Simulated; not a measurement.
# ZrO2: random displacements, part 2 of 2

This session takes ZrO2 and sets out to compute energies and forces of randomly disturbed cells.

DFT r2SCAN, scalar-relativistic, plane waves, PAW. Earlier steps stand in the parts before.

## (7) rms move = 0.305 Å

The COD entry's cell or inner coordinates are ideal or old and differ from later refinements, so a difference from it is no clean test against experiment.

Contents of input.yaml:

```yaml
crystal:
  lattice:
    - [4.8344199007, 0.076464081, 0.3689086496]
    - [-0.076464081, -4.8513232151, 0.0514999647]
    - [-0.3689086496, 0.0514999647, -4.8700248345]
  atoms:
    - { symbol: Zr, position: [0.0014684419, 0.5257869006, 0.4858087117] }
    - { symbol: Zr, position: [0.4899958406, -0.0137233496, 0.5395419295] }
    - { symbol: Zr, position: [0.5365891577, 0.4673167872, -0.0112530535] }
    - { symbol: Zr, position: [-0.0405074095, 0.00715697, -0.0798464351] }
    - { symbol: O, position: [0.2526057273, 0.3128896683, 0.3005312111] }
    - { symbol: O, position: [0.703762823, 0.7733481583, 0.2662201888] }
    - { symbol: O, position: [0.7486261289, 0.2622911552, 0.7512458695] }
    - { symbol: O, position: [0.2926341711, 0.7311136224, 0.8076270636] }
    - { symbol: O, position: [0.7245013366, 0.7145361484, 0.6928207335] }
    - { symbol: O, position: [0.3249209024, 0.2085109906, 0.7351781929] }
    - { symbol: O, position: [0.2182276848, 0.7768464694, 0.2490657043] }
    - { symbol: O, position: [0.7471751952, 0.2339264791, 0.2630598839] }
basis:
  ecutwfc: 500
kpoints:
  mp_grid: { grid: [6, 6, 6] }
hamiltonian:
  xc: r2scan
scf:
  occupations: { method: gaussian, width: 0.05 }
output:
  forces: true
  stress: true
  eigenvalues: true
```

Launch:

```sh
$ dft run input.yaml --threads 2 --pin off --max-ram 5120MiB --backend cpu --events-out ev --progress --plain --runs-dir out
```

What it wrote (excerpt; [...] marks lines left out):

```text
[...]
SCF converged after 8 iterations
Free energy (F): -21338.835357 eV
[...]
E sigma→0 (E₀):  -21338.835357 eV
Fermi energy:    16.701201 eV
[...]
--- Forces (eV/Å), atoms counted from 1 ---
  atom   1  Zr     2.06751628     0.05225906     2.89187044
  atom   2  Zr    -3.40465590     3.46073013    13.24615288
  atom   3  Zr    -1.62882712    -2.87757440    -6.04987045
  atom   4  Zr     9.25928217     5.04108016   -10.77759301
  atom   5  O      1.56846298     1.75185711     4.43116748
  atom   6  O      3.00963816     1.77814123     4.48973653
  atom   7  O      3.82564875    -3.70920363     2.26955591
  atom   8  O     -4.93215855    -2.03266756     2.88215405
[...]
--- Stress (GPa, compression-positive) ---
       85.511014      22.124338     -11.821509
       22.124341      87.387850      10.009710
      -11.821508      10.009709      70.454035
  P = ⅓ Tr σ = 81.1176 GPa (811.176 kbar)
--- Band table (eV; the first three rows and the last of 112) ---
[...]
```

It took 45 s on 2 threads of Oxide Virtual Turin-like (Zen 5), shared host; peak memory 1 GiB.

## (8) At rms move = 0.315 Å

Contents of input.yaml:

```yaml
crystal:
  lattice:
    - [5.07, 0.0, 0.0]
    - [0.0, -5.07, 0.0]
    - [0.0, 0.0, -5.07]
  atoms:
    - { symbol: Zr, position: [-0.0694542193, 0.4780023257, 0.4938300772] }
    - { symbol: Zr, position: [0.446811242, -0.0399243114, 0.518957077] }
    - { symbol: Zr, position: [0.5438172719, 0.5225673661, 0.0345464808] }
    - { symbol: Zr, position: [0.0039075155, 0.0581361631, -0.0190975969] }
    - { symbol: O, position: [0.2652502969, 0.2093214281, 0.2673837146] }
    - { symbol: O, position: [0.7885039704, 0.7866437763, 0.2331282946] }
    - { symbol: O, position: [0.8208445712, 0.2760563803, 0.7780478485] }
    - { symbol: O, position: [0.2811646238, 0.7082585915, 0.772696195] }
    - { symbol: O, position: [0.6825547666, 0.7663537826, 0.7191204234] }
    - { symbol: O, position: [0.2331100174, 0.2097842829, 0.6802886959] }
    - { symbol: O, position: [0.263105675, 0.7543999716, 0.2738696809] }
    - { symbol: O, position: [0.7403842687, 0.2704002431, 0.247229109] }
basis:
  ecutwfc: 500
kpoints:
  mp_grid: { grid: [6, 6, 6] }
hamiltonian:
  xc: r2scan
scf:
  occupations: { method: gaussian, width: 0.05 }
output:
  forces: true
  stress: true
  eigenvalues: true
  write_density: true
  write_potential: true
  elf: true
  volumetric_format: npy
```

Launch:

```sh
$ dft run input.yaml --threads 2 --pin off --max-ram 5120MiB --backend cpu --events-out ev --progress --plain --runs-dir out
```

What it wrote:

```text
Warning: RAYON_NUM_THREADS=2 ignored (pool sized by the plan → 2); use --threads N
[... 10 set-up lines as earlier in the session ...]
Crystal: 12 atoms, lattice volume = 130.324 Å³
Basis set: ecut = 500 eV, 3287 PW (Γ), exchange–correlation on 160×160×160 points (64 copies of the dense FFT grid, shifted against one another)
Bands: 60, of which v1, the nominal top of the filled ones, is band 48 counted from 1 (47 counted from 0)
[... 2 set-up lines as earlier in the session ...]
k-points: 112 of 216 (time reversal used)
[... 10 set-up lines as earlier in the session ...]
SCF iter   1: F=—  HF=-21343.939026 eV  |F-HF|=—  |Δ(HF+E_count)|=         —  Δρ=1.68e-2  dr2=4.51e-1  dr2_τ=1.09e0  ethr=1.77e-3  ⟨swp⟩=6.1  Hψ=23656  notcnv=0  defer=11
preconditioner: auto → Resta (q_TF=auto, 2.593 Å⁻¹)  ε∞=3.9  [insulator: Δε(μ)=3.266 eV  Ē_g=18.042 eV  σ=0.050 eV  W_gap=1.00  n_scr=32 (ndim 8)  ℏωp=30.5 eV  f_vac=0.019  D(μ)=0.00/eV (n_scr^D=0)  ε∞_Penn≈3.9]
SCF iter   2: F=—  HF=-21344.267518 eV  |F-HF|=—  |Δ(HF+E_count)|=   3.28e-1  Δρ=7.42e-3  dr2=3.17e-2  dr2_τ=1.60e-2  ethr=4.70e-4  ⟨swp⟩=2.0  Hψ=11937  notcnv=0  defer=679
SCF iter   3: F=—  HF=-21344.267361 eV  |F-HF|=—  |Δ(HF+E_count)|=   1.57e-4  Δρ=3.24e-3  dr2=6.98e-3  dr2_τ=9.60e-4  ethr=3.30e-5  ⟨swp⟩=3.0  Hψ=12077  notcnv=0  defer=679
SCF iter   4: F=—  HF=-21344.267563 eV  |F-HF|=—  |Δ(HF+E_count)|=   2.03e-4  Δρ=8.54e-4  dr2=6.09e-4  dr2_τ=1.40e-4  ethr=7.27e-6  ⟨swp⟩=3.0  Hψ=11417  notcnv=0  defer=679
SCF iter   5: F=—  HF=-21344.267554 eV  |F-HF|=—  |Δ(HF+E_count)|=   9.08e-6  Δρ=2.57e-4  dr2=5.84e-5  dr2_τ=1.12e-5  ethr=6.34e-7  ⟨swp⟩=2.0  Hψ=9623  notcnv=0  defer=679
SCF iter   6: F=—  HF=-21344.267573 eV  |F-HF|=—  |Δ(HF+E_count)|=   1.87e-5  Δρ=7.69e-5  dr2=6.50e-6  dr2_τ=1.02e-6  ethr=6.08e-8  ⟨swp⟩=2.0  Hψ=9089  notcnv=0  defer=679
SCF iter   7: F=—  HF=-21344.267574 eV  |F-HF|=—  |Δ(HF+E_count)|=   9.95e-7  Δρ=2.93e-5  dr2=7.97e-7  dr2_τ=1.41e-7  ethr=6.78e-9  ⟨swp⟩=2.0  Hψ=9515  notcnv=0  defer=679
SCF iter   8: F=-21344.267574 eV  HF=-21344.267574 eV  |F-HF|=3.44e-8  |Δ(HF+E_count)|=   1.78e-7  Δρ=8.88e-6  dr2=9.50e-8  dr2_τ=8.15e-9  ethr=1.04e-10  ⟨swp⟩=16.1  Hψ=52838  notcnv=0
SCF 1 converged in 8 iterations: F = -21344.267574 eV  dr2 = 9.50e-8
SCF converged after 8 iterations
Free energy (F): -21344.267574 eV
Harris-Foulkes:  -21344.267574 eV  (|F-HF|=3.44e-8)
Internal energy: -21344.267574 eV  (E = F + TS)
E sigma→0 (E₀):  -21344.267574 eV
Fermi energy:    14.179658 eV
--- Per-component energies (eV) ---
  E_band       = -312.249090
  E_kinetic    = 2800.248913
  E_local      = -4922.211052  (includes V_loc(G=0)·N_el)
  E_nonlocal   = 683.797468
  E_hartree    = 1678.219908
  E_xc         = -1230.590290
  E_vxc        = -1718.035515  (∫ρ·V_xc dr)
  E_paw        = -13163.241218  (= ΣΔE_a)
  E_vpaw       = -616.874640  (= ΣTr[D̂ρ^β])
  E_aug_tail   = 0.008304  (compensation charges beyond the density's cutoff)
  E_vtau       = 104.365023  (kinetic-family band-sum trace: ∫τ·v_τ [+ j·A + Jᵃ·Aᵃ] dr)
  E_ewald      = -7189.585113
  E_core_change = -0.914494  (= ΣΔE_core)
  E_smearing   = -0.000000  (= −TS)
  E_closure    = -0.000000  (closes the sum)
  Σ components = -21344.267574   (vs F -21344.267574, Δ=0.00e0)
--- Forces (eV/Å), atoms counted from 1 ---
  atom   1  Zr     7.47374193    -5.26652739     1.09605689
  atom   2  Zr     1.13444564    -0.66161964     3.05489502
  atom   3  Zr    -4.35997636    -3.30114558     1.70967256
  atom   4  Zr     5.64450715     7.05466709    -4.86966759
  atom   5  O     -2.33077496    -4.12382579     6.31378043
  atom   6  O     -1.45486546     1.68377650     0.52398709
  atom   7  O     -8.28311661    -2.67061552     0.37856695
  atom   8  O     -5.75238431     0.51505874    -1.40718718
  atom   9  O      8.62278390     3.13311798    -3.08641650
  atom  10  O     -0.43811621    -2.67813372    -4.75894778
  atom  11  O     -0.56049437     4.24242242     1.94469602
  atom  12  O      0.30424565     2.07292782    -0.89942375
  max |Σ_I F_I| component: 1.03e-4 eV/Å
--- Stress (GPa, compression-positive) ---
       36.587923      10.323713      -9.272619
       10.323712      30.593385     -11.376837
       -9.272619     -11.376833      42.864377
  P = ⅓ Tr σ = 36.6819 GPa (366.819 kbar)
--- Band table (eV; the first three rows and the last of 112) ---
  k-point 0: bands = ["-37.6461", "-37.5537", "-37.3222", "-35.7596", "-16.3761", "-16.0510", "-15.3771", "-15.1741", "-15.0591", "-14.9750", "-14.8313", "-14.8111", "-14.6509", "-14.1305", "-13.9248", "-13.5253", "-7.4527", "-6.6944", "-6.0255", "-5.7215", "-4.7701", "-4.5127", "-4.4244", "-4.3937", "5.3899", "5.6086", "5.8631", "5.9882", "6.3310", "6.8539", "7.7052", "8.1419", "8.2506", "8.4983", "8.6807", "8.8294", "9.2359", "9.4869", "9.7932", "10.1207", "10.1461", "10.7039", "11.2290", "11.4926", "11.5676", "12.0422", "12.3182", "12.7213", "15.7796", "16.2841", "16.4576", "16.8232", "17.2950", "17.5768", "18.0499", "18.1314", "18.2344", "18.4428", "18.6712", "18.9190"]
  k-point 1: bands = ["-37.6411", "-37.5581", "-37.3228", "-35.7597", "-16.3709", "-16.0153", "-15.3643", "-15.2090", "-15.0661", "-14.9861", "-14.8744", "-14.7636", "-14.6503", "-14.1499", "-13.9369", "-13.5343", "-7.3068", "-6.6531", "-6.0604", "-5.6916", "-4.8314", "-4.5774", "-4.4758", "-4.4042", "5.4508", "5.7028", "5.9484", "6.1126", "6.5156", "6.9947", "7.5011", "8.0002", "8.1095", "8.3166", "8.6541", "8.8801", "9.3046", "9.5217", "9.8214", "9.9859", "10.2172", "10.6301", "11.2209", "11.4415", "11.5580", "11.8469", "12.2555", "12.5819", "15.8007", "16.2909", "16.5477", "16.9454", "17.3410", "17.6470", "18.0134", "18.1332", "18.3585", "18.6135", "18.6599", "19.0632"]
  k-point 2: bands = ["-37.6288", "-37.5690", "-37.3240", "-35.7600", "-16.3621", "-15.9275", "-15.3412", "-15.2778", "-15.0846", "-15.0311", "-14.8941", "-14.7241", "-14.6499", "-14.1880", "-13.9581", "-13.5505", "-6.9435", "-6.5535", "-6.1520", "-5.7052", "-4.9557", "-4.6820", "-4.6101", "-4.4109", "5.5913", "5.9806", "6.2225", "6.3804", "6.7500", "7.2505", "7.3527", "7.5353", "7.8811", "8.0987", "8.5035", "8.9893", "9.2503", "9.5077", "9.6551", "9.9790", "10.2640", "10.5094", "11.0672", "11.3250", "11.4528", "11.6671", "12.1081", "12.5128", "15.8928", "16.3291", "16.6269", "17.1549", "17.3229", "17.7083", "18.0285", "18.2172", "18.4867", "18.7026", "18.9173", "19.1638"]
  k-point 111: bands = ["-37.6190", "-37.5760", "-37.3262", "-35.7603", "-16.4468", "-15.9101", "-15.4399", "-15.3734", "-15.0758", "-14.9213", "-14.8359", "-14.6955", "-14.6365", "-14.1429", "-13.9277", "-13.5216", "-6.9692", "-6.7969", "-6.3302", "-5.8566", "-4.9108", "-4.5409", "-4.3392", "-4.3188", "5.8165", "6.2892", "6.5435", "6.9100", "7.0746", "7.1136", "7.4959", "8.0380", "8.3699", "8.4360", "8.6308", "9.0104", "9.2007", "9.3998", "9.5796", "9.8692", "10.0782", "10.2236", "10.5249", "10.6328", "10.8929", "10.9792", "11.3261", "11.8214", "15.9824", "16.2126", "16.5714", "16.6561", "17.1778", "17.3089", "17.7751", "18.1379", "18.3300", "18.3929", "18.7063", "19.1961"]
```

Run time: 81 s. Hardware: 2 threads of Oxide Virtual Turin-like (Zen 5), shared host; peak memory 1.2 GiB.

Density in a lattice plane of the grid's cell (edges 5.07 and 5.07 Å, at 0.247 of the third edge), which holds O.

Values in e/Å³, 12 rows by 12 columns:
```
0.14 0.15 0.39 0.68 0.54 0.24 0.12 0.16 0.50 1.26 1.22 0.46
0.22 0.32 1.59 3.86 2.45 0.60 0.18 0.29 1.50 5.20 4.97 1.24
0.23 0.44 2.84 6.66 4.32 0.89 0.22 0.33 1.64 5.46 5.35 1.33
0.17 0.30 1.39 3.26 2.12 0.60 0.23 0.27 0.71 1.72 1.64 0.56
0.12 0.14 0.33 0.55 0.47 0.30 0.28 0.29 0.30 0.38 0.36 0.22
0.12 0.09 0.11 0.14 0.15 0.18 0.31 0.34 0.29 0.28 0.24 0.19
0.13 0.12 0.20 0.28 0.25 0.18 0.20 0.38 0.85 1.16 0.69 0.28
0.16 0.26 0.79 1.62 1.15 0.38 0.19 0.66 3.17 5.21 2.37 0.49
0.18 0.47 2.40 5.76 3.91 0.78 0.21 0.75 4.33 6.91 3.20 0.56
0.17 0.48 2.44 5.89 3.90 0.77 0.18 0.37 1.57 2.64 1.24 0.32
0.13 0.27 0.79 1.56 1.09 0.35 0.11 0.13 0.28 0.38 0.27 0.14
0.11 0.13 0.21 0.30 0.26 0.16 0.09 0.08 0.14 0.22 0.22 0.15
```
Columns run along the first of these edges and rows up along the second, over one cell in 12 and 12 even steps from the bottom left corner. Atoms in the plane (fractional): O at (0.27, 0.21), O at (0.79, 0.79), O at (0.26, 0.75), O at (0.74, 0.27).

ELF in the same plane.

Ten even steps from '0' (0.02) to '9' (0.83):
```
000112222100000246777641
001467887531002589999984
103799999863003899889996
104999779984114898647996
105998558985113898657996
015999789984102689999984
004899999862001368999862
002578887531111124565420
000134443211121001111100
000000000001221101110000
000011111000111245653210
001356665310002589997520
013689999741016999899851
015899999972027986579962
026998678983027986579972
027997458984016999899951
026999889983004899999630
013789999862001466664200
001356666420000011110000
000001110000000001111100
```
Columns run along the first of these edges and rows up along the second, over one cell in 24 and 20 even steps from the bottom left corner. Atoms in the plane (fractional): O at (0.27, 0.21), O at (0.79, 0.79), O at (0.26, 0.75), O at (0.74, 0.27).

Both are smooth fields of the valence electrons: close to the nuclei they are not physical.

Outside the cores ELF peaks at 0.86 in the shell around O, 0.6 Å from O; 0.84 beside O, off the lines to its neighbours, 0.6 Å from O.

## (9) Results of the scan

The scan, with free energies counted from the undisturbed cell:

```csv
rms move (Å),ΔE (meV/atom),largest force (eV/Å),shortest distance (Å),pressure (GPa),gap on the mesh (eV)
0.000,0.0,0.00,2.19,3.0,3.92
0.046,85.7,1.48,2.10,-1.1,2.97
0.152,398.0,5.67,1.83,53.2,4.18
0.249,762.3,16.28,1.62,45.9,2.54
0.305,1115.7,15.08,1.72,81.1,1.83
0.315,663.0,10.26,1.77,36.7,2.92
```

## (10) Outcome

The summary covers parts 1 to 2.

| quantity | value |
| --- | --- |
| costliest cell | 1115.7 meV/atom at an rms move of 0.305 Å |

The cost runs from 85.7 to 1115.7 meV/atom. Energy over the square of the rms move lies between 6.7 and 40.2 eV/Å² per atom; a harmonic solid under isotropic random moves would keep it roughly constant, while strain and close contacts change it. The gap on the mesh stays between 1.83 and 4.18 eV. Where forces pass 15 eV/Å atoms stand far too close, the PAW spheres overlap strongly and those numbers are rough.
